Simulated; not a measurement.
Method: DFT PBE, scalar-relativistic, plane waves, PAW. All cells share a 420 eV cutoff and Γ-centred k meshes spaced at most about 0.3 Å⁻¹ (about 0.25 or finer for metals, 2π included). No spin polarisation.

Each guess is relaxed in cell and atoms at zero pressure, on a coarse mesh first where it starts far from rest and then on a converged one. The steps can't lower the symmetry of the start, but it can rise. Energies are static (0 K, no zero-point motion).

Two unrelaxed guesses for Ti6O:

A. (collinear spin from parallel moments)

```
CELL_PARAMETERS angstrom
-3.02608 3.02608 3.02608
3.02608 -3.02608 3.02608
3.02608 3.02608 -3.02608
ATOMIC_POSITIONS crystal
Ti 0.00000 0.32602 0.32602
Ti 0.00000 0.67398 0.67398
Ti 0.32602 0.00000 0.32602
Ti 0.67398 0.00000 0.67398
Ti 0.32602 0.32602 0.00000
Ti 0.67398 0.67398 0.00000
O 0.00000 0.00000 0.00000
```

B. (collinear spin from parallel moments)

```
CELL_PARAMETERS angstrom
0.00000 3.71677 3.71677
3.71677 0.00000 3.71677
3.71677 3.71677 0.00000
ATOMIC_POSITIONS crystal
Ti 0.80318 0.19682 0.19682
Ti 0.19682 0.80318 0.80318
Ti 0.19682 0.80318 0.19682
Ti 0.80318 0.19682 0.80318
Ti 0.19682 0.19682 0.80318
Ti 0.80318 0.80318 0.19682
O 0.00000 0.00000 0.00000
```

Question: Which guess leads to the lower structure, and by how much?

Answer: A ends lower, by 99 meV/atom. A: Im-3m at 15.8 Å³/atom → Im-3m at 15.8 Å³/atom; B: Fm-3m at 14.7 Å³/atom → Fm-3m at 18.5 Å³/atom. Counting Ti atoms around O (those within 1.25 times the shortest such distance or 1.15 times the sum of covalent radii, 1.27 where that leaves under three), the end of A and the end of B both have O 6. End of A. Conventional cell: a = 6.049 Å. Ti is surrounded by 1 Ti at 2.01 Å, 1 O at 2.02 Å, 4 Ti at 2.86 Å and 8 Ti at 3.34 Å; O has 6 Ti at 2.02 Å. End of B. Conventional cell: a = 8.032 Å. Ti has 1 O at 2.07 Å, 4 Ti at 2.75 Å and 4 Ti at 2.93 Å; around O lie 6 Ti at 2.07 Å.

Cells without such a test can be saddle points. Shaken at random and relaxed again, the end of A came back. Neither end is the lowest form computed: that has space group P-31c (No. 163), is reached from a cell as deposited in COD and lies 0.73 eV/atom below the better end. Some types were kept out of the candidates beforehand, so the set may lack a known form.
